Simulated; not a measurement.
The system is BaAs2Pd2.

```
CELL_PARAMETERS angstrom
4.37614 0.00000 0.00000
0.00000 4.37614 0.00000
0.00000 0.00000 5.78548
ATOMIC_POSITIONS crystal
Ba 0.00000 0.00000 0.00000
Pd 0.00000 0.50000 0.50000
Pd 0.50000 0.00000 0.50000
As 0.50000 0.50000 0.27529
As 0.50000 0.50000 0.72471
```

The cell is a database's computed one.

- Program: an electronic-structure code
- Task: relaxation of cell and atoms
- Functional: LDA
- Potentials or basis: built-in PAW
- Cutoff: 420 eV (not typed: the program's choice for these potentials)
- k mesh: 6 × 6 × 5
- Occupations: fermi-dirac, width 0.05 eV
- Spin: no spin polarisation

At the start: volume 22.16 Å³/atom.

Q: Where does the relaxation end?

A: It ends after 6 steps and the volume is 20.52 Å³/atom (-7.4 %); space group P4/mmm (No. 123, to 0.05 Å).

Step by step:
```
step  energy change (eV)  largest force (eV/Å)  volume (Å³)
   1              0.0000                0.1346       110.80
   2             -0.1155                0.2693       100.51
   3             -0.1304                0.0635       103.03
   4             -0.1312                0.0260       102.69
   5             -0.1314                0.0003       102.59
   6             -0.1302                0.0004       102.59
```

Final structure:
```
Ba Pd As
1.0
     4.27896    0.00000    0.00000
     0.00000    4.27896    0.00000
     0.00000    0.00000    5.60328
Ba Pd As
1 2 2
Direct
  0.00000 0.00000 0.00000
  0.00000 0.50000 0.50000
  0.50000 0.00000 0.50000
  0.50000 0.50000 0.26047
  0.50000 0.50000 0.73953
```

Caveat: the plane-wave basis is chosen anew once the cell has moved, so the energies of steps on either side of that aren't comparable; the PAW data sets come from PBE, with cores solved anew for the run's functional, which leaves a small shift of forces and pressure.

The LDA cell relaxation behind this (5 atoms in its input) took 17 s of wall time on 2 threads of Intel Xeon 6975P-C (Granite Rapids), with a peak memory of 0.51 GiB. Command: `dft run input.yaml --threads 2 --pin off --max-ram 5632MiB --backend cpu --events-out ev --progress --plain --runs-dir out`. The host was shared, and the program was a development build.
